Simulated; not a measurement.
**Cu₃Pd: what symmetry allows forces and stress to be**

```yaml
crystal:
  lattice:
    - [3.80749, -0.14888, -0.14888]
    - [-0.14888, 3.80749, -0.14888]
    - [-0.14888, -0.14888, 3.80749]
  atoms:
    - { symbol: Cu, position: [0.99740, 0.49613, 0.52468] }
    - { symbol: Cu, position: [0.52468, 0.99740, 0.49613] }
    - { symbol: Cu, position: [0.49613, 0.52468, 0.99740] }
    - { symbol: Pd, position: [0.98179, 0.98179, 0.98179] }
```

All numbers below come from DFT PBE, scalar-relativistic, plane waves, PAW.

Settings: cutoff 420 eV, Γ-centred mesh 12×12×12 on the computed 4-atom cell, Gaussian smearing of 0.10 eV; no spin polarisation.

This distorted cell has space group R3, with 3 operations.

Without a calculation: in which directions can each atom feel a force?

A force must be left unchanged by every operation that keeps its atom in place, so it lies in the space that those operations leave fixed. Atoms that the group maps onto each other feel forces of one size.
| atom | site symmetry | operations at the site | equivalent to atom | allowed force (Cartesian) |
| --- | --- | --- | --- | --- |
| Cu1 | 1 | 1 | 1 | any direction |
| Cu2 | 1 | 1 | 1 | any direction |
| Cu3 | 1 | 1 | 1 | any direction |
| Pd4 | 3. | 3 | 4 | along (0.58, 0.58, 0.58) |

That leaves 4 independent force components of 12, tied by 1 condition that the forces sum to zero, so 3 remain. A relaxation in this cell that keeps the symmetry moves the atoms in these directions alone.

And the stress tensor?

It must be invariant under the point group, which leaves 2 independent components: xx = yy, xx = zz, yy = zz, yz = xz, yz = xy, xz = xy.

Do the computed values obey this?

Yes. Forces (eV/Å):
```
Cu1  0.127 -0.396 -0.907
Cu2 -0.907  0.127 -0.396
Cu3 -0.396 -0.907  0.127
Pd4  1.176  1.176  1.176
```

Stress (GPa, compression positive, xx yy zz yz xz xy): -3.77 -3.77 -3.77 4.56 4.56 4.56. The program imposes the same operations on density, forces and stress, so this confirms the analysis and is no independent test of the calculation.

The PBE single point behind this (4 atoms in its input) needed 34 s on one thread (processor not recorded). The program was a development build.
